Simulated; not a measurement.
# Could TiPd3 exist in this structure?

Plane-wave DFT with scalar-relativistic PAW potentials. The crystal relaxes under r2SCAN to Pm-3m with a = 3.893 Å, 14.75 Å³/atom. No spin polarisation.

```cif
data_structure
_symmetry_space_group_name_H-M 'P 1'
_symmetry_Int_Tables_number 1
_cell_length_a 3.8929
_cell_length_b 3.8929
_cell_length_c 3.8929
_cell_angle_alpha 90.000
_cell_angle_beta 90.000
_cell_angle_gamma 90.000
_cell_volume 59.00
loop_
_atom_site_label
_atom_site_type_symbol
_atom_site_fract_x
_atom_site_fract_y
_atom_site_fract_z
_atom_site_occupancy
Ti1 Ti 0.00000 0.00000 0.00000 1
Pd1 Pd 0.00000 0.50000 0.50000 1
Pd2 Pd 0.50000 0.00000 0.50000 1
Pd3 Pd 0.50000 0.50000 0.00000 1
```

Test it against the elements, against displacements at the zone centre and against strain.

- Energy over the elements: -0.654 eV/atom (r2SCAN, standard states in the same functional, gases uncorrected)
- Optical modes at Γ: all 9 real, 146 to 225 cm⁻¹ (LDA, no gap at this level, so no LO-TO term)
- Least eigenvalue of the elastic tensor: 134 GPa (LDA, smearing 0.15 eV on a cell relaxed with it; where the run has no gap this value hangs on mesh and smearing)

It passes all three tests. So it is a local minimum against everything tried and bound against the elements. Modes at other wave vectors, other structures and decomposition into other compounds weren't tested here. The modes and the tensor belong to cells relaxed at their own level (14.09 Å³/atom for the tensor), not to the cell shown; modes and shear constants soften as a cell grows, so the larger cell shown may fail a test that the smaller one passes.

Time and hardware: 7 timed runs behind this took 0.62 s to 7.2 min of wall time each (median 31 s), on 1 to 4 threads of Arm Neoverse V2 or Intel Xeon Platinum 8259CL (Skylake/Cascade Lake), where recorded. For example: r2SCAN cell relaxation (4 atoms), 81 s on one thread; LDA elastic-constant run (4 atoms), 1.8 min on one thread; LDA phonon run, 7.2 min on one thread. This isn't a like-for-like benchmark. Some hosts were shared, so the times are rough. The program was a development build.
